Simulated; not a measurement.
Level of theory: DFT, PBE, scalar-relativistic, no spin polarisation; plane waves to 420 eV with PAW datasets, 10×10×10 k-mesh, Gaussian smearing of 0.05 eV; PAW files: the program's generated set soft_2.

A compound XAlGe has these computed properties.

```
Space group                                           : I4_1md (No. 109)
Conventional cell                                     : a = 4.374 Å, b = 4.374 Å, c = 14.852 Å, α = 90.00°, β = 90.00°, γ = 90.00°
Volume                                                : 23.68 Å³/atom
Band gap                                              : zero (semimetal)
Density of states at the Fermi level                  : about 0.05 states/(eV·atom) (so small a value isn't resolved on this mesh)
Bader charges                                         : X 1.24; Al 0.81; Ge -2.05 e
f electrons (orthogonalised atomic orbitals)          : X 0.15
Formation energy from the elements (0 K, uncorrected) : -0.71 eV/atom
Bulk modulus (Birch–Murnaghan)                        : 69 GPa
Pressure derivative B0′                               : 5.2
```

Sites: X on 4a, Al on 4a, Ge on 4a.

Task: Which element is X?
A. Ba
B. Cs
C. La
D. Pr

Result: C. X is La, so the compound is LaAlGe.

The chain of runs began from a cell as deposited in COD, expanded in volume.

For elements this heavy, spin–orbit coupling would shift levels and gaps; it isn't included here.

Wall times with 6 atoms in the input, where recorded: PBE fixed-volume relaxation (7 runs), 36 to 50 s each; PBE single point, 89 s. They ran on 4 threads of AMD EPYC 7R43 (Zen 3). The times give a sense of scale, and aren't a controlled comparison. The hosts were shared, so the times are rough. The program was a development build.
